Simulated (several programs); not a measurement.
## CaGaSiH (P3m1) from semi-empirical methods to plane-wave DFT

CaGaSiH (started from an entry of an open crystallographic database) with hydrogen sites as listed, relaxed with r2SCAN in the unnamed code, was computed with several methods. Space group P3m1 (No. 156), trigonal; a = 4.068 Å, c = 4.751 Å in the conventional setting, 17.02 Å³ an atom. Ca has 3 H at 2.38 Å and 6 Si at 3.14–3.56 Å; Ga has 1 H at 1.73 Å and 3 Si at 2.42 Å; Si has 3 Ga at 2.42 Å and 6 Ca at 3.14–3.56 Å; H has 1 Ga at 1.73 Å and 3 Ca at 2.38 Å. No spin polarisation and no zero-point or thermal motion.

Space group P3m1 (No. 156). a = 4.068 Å, b = 4.068 Å, c = 4.751 Å, α = 90.00°, β = 90.00°, γ = 120.00°

| atom | site | symmetry | x | y | z |
| --- | --- | --- | --- | --- | --- |
| Ca | 1b | 3m. | 0.3333 | 0.6667 | 0.9997 |
| Ga | 1a | 3m. | 0.0000 | 0.0000 | 0.5570 |
| Si | 1c | 3m. | 0.6667 | 0.3333 | 0.4375 |
| H | 1a | 3m. | 0.0000 | 0.0000 | 0.9213 |

Gaps and times are for a single point on this cell; volume and bulk modulus come from each method's own relaxation or energy curve at fixed shape, which is too stiff where a cell has free coordinates or axes. Times are rough, from shared hosts (Arm Neoverse N1; Arm Neoverse V2), and each method has its own mesh and cell size. A double dagger marks a value from a curve with shape and coordinates held. PM6 (MOPAC), PM7 (MOPAC), GFN2-xTB (tblite) treat a cluster of cells at its zone centre, which samples few k points: where these miss a band edge, the gap comes out too large for that reason alone. Gaps from k meshes are read at a limited set of points (mesh, symmetry points, PBE's band edges), so each method's own least gap may be somewhat smaller. xTB and the PM methods were fitted mostly to molecules, and can miss a solid's gap by electronvolts. Minimal bases can be far off for gaps. Times of the plane-wave ladder aren't listed, since it ran on unlike processors and cards. G0W0 is at finite bands, cutoff and mesh. d marks a direct gap, i an indirect one (no mark: not told apart), a dash a value that wasn't computed or didn't pass its checks.

```csv
method,kind,gap (eV),own volume (Å³/atom),bulk modulus (GPa),atoms computed,processor time
PBEsol,semilocal,–,16.43,–,4,–
light PBE (260 eV and a coarse mesh),light plane-wave,0.27 i,–,–,4,1.4 s
PM7 (MOPAC),semi-empirical,5.57,18.20‡,181‡,cluster,–
PM6 (MOPAC),semi-empirical,3.98,–,–,cluster,–
PBE,semilocal,0.26 i,17.26,62‡,4,–
PBE/SZV (CP2K),small basis,overlap 0.06,–,–,4,–
GFN2-xTB (tblite),tight binding,0,–,–,cluster,–
PBE/DZVP (CP2K),small basis,0.21 i,17.41‡,63‡,4,–
LDA,semilocal,0.11 i,–,–,4,–
r2SCAN,semilocal,0.49 i,17.02,68‡,4,–
PBE/single zeta (GPAW),small basis,0.74 i,–,–,4,–
PBE+SOC,semilocal,0.26 i,–,–,4,–
HSE06,hybrid,0.75 i,–,–,4,–
PBE0,hybrid,1.36 i,–,–,4,–
G0W0@r2SCAN (140 eV screening cutoff),many-body,0.94,–,–,4,–
G0W0@PBE (120 eV screening cutoff),many-body,0.79,–,–,4,–
G0W0@HSE06 (140 eV screening cutoff),many-body,1.03,–,–,4,–
```

Against HSE06 (0.75 eV) and with closed or daggered gaps left aside, the nearest gap at the points sampled is that of PBE/single zeta (GPAW) (-0.01 eV) and the farthest that of PM7 (MOPAC) (+4.82 eV). HSE06 is only a yardstick of convenience, and nearness to it can be luck.

Volumes against r2SCAN's: PBEsol -3.4 %, PBE +1.4 %.

Runs without a result: GFN1-xTB (tblite) (single point), GLLB-SC (GPAW) (single point).

Only the rows marked +SOC include spin-orbit coupling.
